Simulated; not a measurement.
# GaP (P6_3mc): settings compared, part 2 of 2

The steps go on from the part before.

## (3) Relaxation of cell and atoms, BLYP+D4

input.yaml reads:

```yaml
crystal:
  lattice:
    - [3.8417188846, 0.0, 0.0]
    - [-1.9208594423, 3.3270261483, 0.0]
    - [0.0, 0.0, 6.33293273]
  atoms:
    - { symbol: Ga, position: [0.3333333333, 0.6666666667, 5.449e-05] }
    - { symbol: Ga, position: [0.6666666667, 0.3333333333, 0.50005449] }
    - { symbol: P, position: [0.3333333333, 0.6666666667, 0.37394551] }
    - { symbol: P, position: [0.6666666667, 0.3333333333, 0.87394551] }
hamiltonian:
  xc: blyp
  pseudopotentials: { kind: paw }
  dispersion: d4
kpoints:
  mp_grid: { grid: [8, 8, 4] }
scf:
  occupations: { method: fermi_dirac, width: 0.05 }
output:
  forces: true
  stress: true
  eigenvalues: true
relax:
  f_tol: 0.01
  max_steps: 40
  cell: { stress_tol: 0.05 }
```

Potentials or basis: built-in PAW.

The run is started by

```console
> dft run input.yaml --threads 2 --pin off --max-ram 5632MiB --backend cpu --events-out ev --progress --plain --runs-dir out
```

The log of the run:

```text
Warning: RAYON_NUM_THREADS=2 ignored (pool sized by the plan → 2); use --threads N
Engine: dft, x86_64-unknown-linux-gnu
Pseudopotentials: kind: paw
Pseudopotential: Ga, paw, valence charge 13, recommended cutoff 420 eV (normal), Ga.paw
Pseudopotential: P, paw, valence charge 5, recommended cutoff 420 eV (normal), P.paw
Functional definition: BLYP
  parameter beta = 0.0042
  parameter a = 0.04918
  parameter b = 0.132
  parameter c = 0.2533
  parameter d = 0.349
  exchange = b88_x(beta = beta)
  correlation = lyp_c(a = a, b = b, c = c, d = d)
Crystal: 4 atoms, lattice volume = 80.944 Å³
Basis set: ecut = 420 eV, 1581 PW (Γ), exchange–correlation on 54×54×90 points (8 copies of the dense FFT grid, shifted against one another)
Bands: 22, of which v1, the nominal top of the filled ones, is band 18 counted from 1 (17 counted from 0)
Symmetry: 12 space group operations
Space group: P63mc (ITA 186), of the structure as read, at distance tolerance 4.3e-5 Å
k-points: 30 of 256 (time reversal used)
Non-local potential: Ga, projectors of the file, l = 0: 2, l = 1: 2, l = 2: 3, l = 3: 1
Non-local potential: P, projectors of the file, l = 0: 2, l = 1: 2, l = 2: 2
PAW form: soft (Blöchl's): semilocal exchange-correlation on the pseudo side does not see the compensation charge
PAW frozen core: Ga, regenerated for the run's functional, and the local potential with it (the file was generated under x = pbe(κ = 0.804, μ = 0.2195149727645171), c = pbe(β = 0.06672455060314922))
PAW frozen core: P, regenerated for the run's functional, and the local potential with it (the file was generated under x = pbe(κ = 0.804, μ = 0.2195149727645171), c = pbe(β = 0.06672455060314922))
PAW one-centre angular grid: Ga, 590 points (default); XC on 64 Gauss nodes
PAW one-centre angular grid: P, 110 points (default); XC on 64 Gauss nodes
Initial density: superposition of atomic densities (neutral atoms: chi_scale 0, normalization atom), corrected by the library's trained network
Initial wavefunctions: pseudopotential atomic-orbital guess
Functional: x = b88, c = lyp
SCF iter   1: F=—  HF=-9109.962136 eV  |F-HF|=—  |Δ(HF+E_count)|=         —  Δρ=5.64e-3  dr2=3.16e-2  ethr=1.77e-3  ⟨swp⟩=6.1  Hψ=3307  notcnv=0
preconditioner: auto → Resta (q_TF=auto, 2.384 Å⁻¹)  ε∞=4.1  [insulator: Δε(μ)=1.424 eV  Ē_g=14.061 eV  σ=0.050 eV  W_gap=1.00  n_scr=22 (ndim 8)  ℏωp=24.8 eV  f_vac=0.022  D(μ)=0.00/eV (n_scr^D=0)  ε∞_Penn≈4.1]
SCF iter   2: F=—  HF=-9109.949219 eV  |F-HF|=—  |Δ(HF+E_count)|=   1.29e-2  Δρ=3.15e-3  dr2=8.67e-3  ethr=8.79e-5  ⟨swp⟩=2.0  Hψ=1080  notcnv=0
SCF iter   3: F=—  HF=-9109.946182 eV  |F-HF|=—  |Δ(HF+E_count)|=   3.04e-3  Δρ=8.36e-4  dr2=6.15e-4  ethr=2.41e-5  ⟨swp⟩=3.0  Hψ=1232  notcnv=0
[... 41 lines left out ...]
Free energy (F): -9109.946404 eV
Harris-Foulkes:  -9109.946404 eV  (|F-HF|=1.46e-11)
Internal energy: -9109.946404 eV  (E = F + TS)
E sigma→0 (E₀):  -9109.946404 eV
Entropy (-TS):   -0.000000 eV (-0.000 meV/atom)
Fermi energy:    8.373908 eV
--- Per-component energies (eV) ---
  E_band       = -102.492265
  E_kinetic    = 375.613647
  E_local      = -4398.639820  (includes V_loc(G=0)·N_el)
  E_nonlocal   = 911.416280
  E_hartree    = 2039.125348
  E_xc         = -257.949069
  E_vxc        = -232.030490  (∫ρ·V_xc dr)
  E_paw        = -5149.653481  (= ΣΔE_a)
  E_vpaw       = -837.101995  (= ΣTr[D̂ρ^β])
  E_aug_tail   = -0.000229  (compensation charges beyond the density's cutoff)
  E_ewald      = -2626.773572
  E_disp       = -3.150601  (pairwise vdW)
  E_core_change = 0.065094  (= ΣΔE_core)
  E_smearing   = -0.000000  (= −TS)
  E_closure    = -0.000000  (closes the sum)
  Σ components = -9109.946404   (vs F -9109.946404, Δ=0.00e0)
--- Forces (eV/Å), atoms counted from 1 ---
  atom   1  Ga    -0.00000000    -0.00000000    -0.00101167
  atom   2  Ga    -0.00000000     0.00000000    -0.00101167
  atom   3  P      0.00000000    -0.00000000     0.00101408
  atom   4  P      0.00000000     0.00000000     0.00101408
  max |Σ_I F_I| component: 4.82e-6 eV/Å
--- Stress (GPa, compression-positive) ---
       -0.007828       0.000000       0.000000
        0.000000      -0.007828       0.000000
        0.000000       0.000000      -0.001562
  P = ⅓ Tr σ = -0.0057 GPa (-0.057 kbar)
--- Band table (eV; the first three rows and the last of 30) ---
  k-point 0: bands = ["-7.1970", "-7.1174", "-7.1122", "-7.1122", "-7.0976", "-7.0976", "-7.0262", "-7.0262", "-7.0066", "-7.0066", "-4.9729", "-2.9502", "0.8966", "6.4255", "6.4255", "7.4373", "7.6505", "7.6505", "9.0704", "9.3875", "11.3447", "11.3447"]
  k-point 1: bands = ["-7.1860", "-7.1299", "-7.1105", "-7.1105", "-7.1002", "-7.1002", "-7.0229", "-7.0229", "-7.0090", "-7.0090", "-4.7747", "-3.4274", "1.7414", "5.8065", "6.5702", "6.5702", "7.4232", "7.4232", "9.2677", "10.3094", "11.5643", "11.5643"]
  k-point 2: bands = ["-7.1587", "-7.1587", "-7.1058", "-7.1058", "-7.1058", "-7.1058", "-7.0156", "-7.0156", "-7.0156", "-7.0156", "-4.2118", "-4.2118", "3.5967", "3.5967", "6.9581", "6.9581", "6.9581", "6.9581", "9.8216", "9.8216", "12.1287", "12.1287"]
  k-point 29: bands = ["-7.2099", "-7.2099", "-7.0780", "-7.0780", "-7.0744", "-7.0744", "-7.0232", "-7.0232", "-7.0143", "-7.0143", "-2.2659", "-2.2659", "0.9568", "0.9568", "3.9320", "3.9320", "5.8522", "5.8522", "10.1381", "10.1381", "12.6335", "12.6335"]
--- Relaxed structure (3 steps of the walk, 3 accepted, 1 SCFs on fresh bases) ---
  F+E_penalty+E_count = -9109.94640418 eV   max|allowed force component| = 1.013e-3 eV/Å   (the final SCF, on the basis selected at the relaxed cell)
  cell:  # Å, volume = 80.5981 Å³
    - [3.832766309830783, 0.0, 0.0]
    - [-1.9163831549153916, 3.319272991082597, 8.208709285139355e-34]
    - [4.6992860991722907e-35, 7.048929148758436e-34, 6.335337227517082]
  atoms:
    - { symbol: Ga, position: [0.33333333333333337, 0.6666666666666667, 0.00043816017115407127] }
    - { symbol: Ga, position: [0.6666666666666667, 0.33333333333333337, 0.5004381601711541] }
    - { symbol: P, position: [0.33333333333333337, 0.6666666666666667, 0.373561839828846] }
    - { symbol: P, position: [0.6666666666666667, 0.33333333333333337, 0.8735618398288459] }
```

It took 15 s on 2 threads of Intel Xeon at 2.70GHz, shared host; peak memory 0.39 GiB.

Results:

| Property | Result |
| --- | --- |
| Free energy | -9109.9464 eV |
| Relaxed volume | 20.15 Å³/atom |
| Relaxed cell | a = 3.833 Å, b = 3.833 Å, c = 6.335 Å, α = 90.00°, β = 90.00°, γ = 120.00° |
| Space group after relaxing (to 0.05 Å) | P6_3mc (No. 186) |
| Energy gained by relaxing | 0.2 meV/atom |
| Ionic steps | 4 |
| Pressure after relaxing | 0.0 GPa |
| Band gap on the k mesh | 1.42 eV, direct |

Step by step:
```
step  energy change (eV)  largest force (eV/Å)  volume (Å³)
   1              0.0000                0.0230        80.94
   2             -0.0006                0.0044        80.70
   3             -0.0007                0.0010        80.60
   4             -0.0006                0.0010        80.60
```

Final structure:
```
CELL_PARAMETERS angstrom
3.83277 0.00000 0.00000
-1.91638 3.31927 0.00000
0.00000 0.00000 6.33534
ATOMIC_POSITIONS crystal
Ga 0.33333 0.66667 0.00044
Ga 0.66667 0.33333 0.50044
P 0.33333 0.66667 0.37356
P 0.66667 0.33333 0.87356
```

Caveat: the plane-wave basis is chosen anew once the cell has moved, so the energies of steps on either side of that aren't comparable; the PAW data sets come from PBE, with cores solved anew for the run's functional, which leaves a small shift of forces and pressure.

## (4) Single point, PBE

Changes to input.yaml since step 3:

```diff
@@ -11,5 +11,4 @@
 hamiltonian:
-  xc: blyp
+  xc: pbe
   pseudopotentials: { kind: paw }
-  dispersion: d4
 kpoints:
@@ -17,3 +16,3 @@
 scf:
-  occupations: { method: fermi_dirac, width: 0.05 }
+  occupations: { method: gaussian, width: 0.029 }
 output:
@@ -22,5 +21 @@
   eigenvalues: true
-relax:
-  f_tol: 0.01
-  max_steps: 40
-  cell: { stress_tol: 0.05 }
```

The run is started by

```console
> dft run input.yaml --threads 2 --pin off --max-ram 5632MiB --backend cpu --events-out ev --progress --plain --runs-dir out
```

It took 2.8 s on 2 threads of Intel Xeon at 2.70GHz, shared host; peak memory 0.36 GiB.

The run converged. Its results:

```yaml
Free_energy: -9079.0611 eV
Pressure: 2.5 GPa
Largest_force: 0.003 eV/Å
Band_gap_on_the_k_mesh: 1.37 eV, direct
```

Forces in eV/Å, atoms in the order of the input:
```
Ga   0.000  0.000  0.003
Ga   0.000  0.000  0.003
P    0.000  0.000 -0.003
P    0.000  0.000 -0.003
```

Levels at points of the mesh, in eV from the valence-band top:
| k point | band 16 | band 17 | band 18 | band 19 | band 20 | band 21 |
| --- | --- | --- | --- | --- | --- | --- |
| (0.00, 0.00, 0.00) | -0.18 | 0.00 | 0.00 | 1.37 | 1.84 | 3.65 |
| (0.00, 0.00, -0.50) | -0.70 | -0.70 | -0.70 | 2.14 | 2.14 | 4.41 |
| (0.00, -0.50, 0.00) | -2.75 | -2.47 | -1.21 | 1.53 | 2.87 | 3.80 |
| (0.00, -0.50, -0.50) | -2.18 | -2.11 | -2.11 | 1.69 | 1.69 | 3.04 |

A k mesh can miss the band edges.

## (5) Single point, PBE

Changes to input.yaml since step 4:

```diff
@@ -16,3 +16,3 @@
 scf:
-  occupations: { method: gaussian, width: 0.029 }
+  occupations: { method: gaussian, width: 0.03 }
 output:
```

The run is started by

```console
> dft run input.yaml --threads 2 --pin off --max-ram 5632MiB --backend cpu --events-out ev --progress --plain --runs-dir out
```

It took 3.2 s on 2 threads of Intel Xeon at 2.70GHz, shared host; peak memory 0.36 GiB.

The run converged. Its results:

| Property | Result |
| --- | --- |
| Free energy | -9079.0611 eV |
| Pressure | 2.5 GPa |
| Largest force | 0.003 eV/Å |
| Band gap on the k mesh | 1.37 eV, direct |

Forces on the atoms (eV/Å):
```
Ga   0.000  0.000  0.003
Ga   0.000  0.000  0.003
P    0.000  0.000 -0.003
P    0.000  0.000 -0.003
```

Levels at points of the mesh, in eV from the valence-band top:
| k point | band 16 | band 17 | band 18 | band 19 | band 20 | band 21 |
| --- | --- | --- | --- | --- | --- | --- |
| (0.00, 0.00, 0.00) | -0.18 | 0.00 | 0.00 | 1.37 | 1.84 | 3.65 |
| (0.00, 0.00, -0.50) | -0.70 | -0.70 | -0.70 | 2.14 | 2.14 | 4.41 |
| (0.00, -0.50, 0.00) | -2.75 | -2.47 | -1.21 | 1.53 | 2.87 | 3.80 |
| (0.00, -0.50, -0.50) | -2.18 | -2.11 | -2.11 | 1.69 | 1.69 | 3.04 |

A k mesh can miss the band edges. As with any semilocal functional, this PBE gap is likely too small.

## (6) Overview

| task | level | cell | smearing | gap on the mesh (eV) | pressure (GPa) | relaxed volume (Å³/atom) |
| --- | --- | --- | --- | --- | --- | --- |
| relaxation of cell and atoms | BLYP+D3(BJ) | relaxed | fermi-dirac 0.05 eV | 1.40 | 0.0 | 20.25 |
| relaxation of cell and atoms | BLYP+D4 | relaxed | fermi-dirac 0.05 eV | 1.42 | 0.0 | 20.15 |
| single point | PBE | as given | gaussian 0.029 eV | 1.37 | 2.5 | - |
| single point | PBE | as given | gaussian 0.03 eV | 1.37 | 2.5 | - |

Alike in all rows: potentials or basis built-in PAW; no spin polarisation; k mesh 8 × 8 × 4; cutoff (eV) 420.

Caveats: the plane-wave basis is chosen anew once the cell has moved, so the energies of steps on either side of that aren't comparable (some runs); the PAW data sets come from PBE, with cores solved anew for the run's functional, which leaves a small shift of forces and pressure (some runs).

Total energies depend on the potentials used, so only differences within one code and one set of settings carry meaning.
